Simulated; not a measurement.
# FeGe2 (I4/mcm): equation of state

An exercise on one series of results from a longer session: the logs are not shown, and one member is left open.

Method: DFT PBE, scalar-relativistic, plane waves, PAW.

Spin polarisation is switched off on purpose; where the compound carries moments, volume, stiffness and gap are then not the real material's.

## The system as given

Symmetry: I4/mcm, No. 140, tetragonal system. The conventional cell has a = 5.781 Å, b = 5.781 Å, c = 5.077 Å, α = 90.00°, β = 90.00°, γ = 90.00°. Around Fe (site symmetry 422) lie 8 Ge at 2.52 Å and 2 Fe at 2.54 Å. Around Ge (site symmetry m2m) lie 4 Fe at 2.52 Å and 1 Ge at 2.60 Å.

As a file:

```cif
data_structure
_symmetry_space_group_name_H-M 'I4/mcm'
_symmetry_Int_Tables_number 140
_cell_length_a 5.7813
_cell_length_b 5.7813
_cell_length_c 5.0768
_cell_angle_alpha 90.000
_cell_angle_beta 90.000
_cell_angle_gamma 90.000
_cell_volume 169.68
loop_
_atom_site_label
_atom_site_type_symbol
_atom_site_symmetry_multiplicity
_atom_site_Wyckoff_symbol
_atom_site_fract_x
_atom_site_fract_y
_atom_site_fract_z
_atom_site_occupancy
Fe1 Fe 4 a 0.00000 0.00000 0.75000 1
Ge1 Ge 8 h 0.65896 0.15896 0.00000 1
```

An earlier run at PBE left this cell at 14.140 Å³/atom and 0.00 GPa (10×10×10 mesh).

Volume factors to run: 0.980, 1.020, 0.960, 1.040.

The first run:

input.yaml reads:

```yaml
crystal:
  lattice:
    - [-2.8712354033, 2.8712354033, 2.5213738247]
    - [2.8712354033, -2.8712354033, 2.5213738247]
    - [2.8712354033, 2.8712354033, -2.5213738247]
  atoms:
    - { symbol: Fe, position: [0.75, 0.75, 0.0] }
    - { symbol: Fe, position: [0.25, 0.25, 0.0] }
    - { symbol: Ge, position: [0.1589581454, 0.6589581454, 0.8179162908] }
    - { symbol: Ge, position: [0.3410418546, 0.1589581454, 0.5] }
    - { symbol: Ge, position: [0.6589581454, 0.8410418546, 0.5] }
    - { symbol: Ge, position: [0.8410418546, 0.3410418546, 0.1820837092] }
basis:
  ecutwfc: 420
  ecutrho_ratio: 4
kpoints:
  mp_grid: { grid: [10, 10, 10] }
hamiltonian:
  xc: pbe
scf:
  occupations: { method: gaussian, width: 0.05 }
output:
  forces: true
  stress: true
  eigenvalues: true
relax:
  f_tol: 0.01
  max_steps: 40
  cell: { stress_tol: 0.1, fix: [volume] }
```

On the command line:

```sh
> dft run input.yaml --threads 1 --pin off --max-ram 2560MiB --backend cpu --events-out ev --progress --plain --runs-dir out
```

Steps of the session up to this table: At 0.980 of the relaxed volume; Scaling the volume by 1.020; Volume × 0.960; Volume × 1.040.

One table of the session follows, with a row left open; its other results are not shown here.

It belongs to the step «Energy and pressure against volume». 

```
volume (Å³/atom)  energy (meV/atom)  pressure (GPa)
          13.575              10.82            6.41
          13.857                  ?               ?
          14.140               0.00            0.00
          14.423               2.45           -2.69
          14.706               9.34           -5.07
```

Q: Estimate the row for volume (Å³/atom) = 13.857 from the others.

Worked estimate for «energy (meV/atom)». A straight line through the neighbours (13.575, 10.82) and (14.140, 0.00) gives 10.82 + (0.00 − 10.82) × (13.857 − 13.575) / (14.140 − 13.575) = 5.42; a parabola fitted to 3 rows on both sides gives 2.80.

The run gave: energy (meV/atom): 2.59; pressure (GPa): 3.02. In «energy (meV/atom)» the line misses by +2.83 and the parabola by +0.21.

Time and hardware: 5 of the runs behind this (inputs of 6 atoms) took 59 s to 2.8 min of wall time each (median 83 s), on one thread of Arm Neoverse V2. The hosts were shared with other jobs. The program was a development build.
